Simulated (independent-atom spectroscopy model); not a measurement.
Electron backscattering and penetration of CoCN₂

Material: CoCN₂, density 3.915 g/cm³ (from a cell in the Crystallography Open Database). Simulated by single-scattering Monte Carlo in a thick homogeneous target (6000 tracks per energy, so values carry statistical noise): Dirac partial-wave elastic cross sections of free atoms and continuous slowing down by the Joy-Luo formula, without straggling or secondary electrons. Tracks are followed down to 3 % of the beam energy or 100 eV, whichever is larger.

Beam tilt 45° from the normal.

```
beam (keV)  backscatter coefficient  mean exit energy / beam energy  depth holding 99 % of tracks (nm)  median deposition depth (nm)  radius holding 90 % of exits (nm)
         5                     0.30                            0.67                                200                            60                                140
         7                     0.31                            0.68                                360                           110                                240
        25                     0.31                            0.67                               3100                           950                               2100
```

Run: 0.95 s of CPU time on 1 thread of Intel(R) Xeon(R) Processor @ 2.60GHz (shared host), peak memory 0.87 GiB.
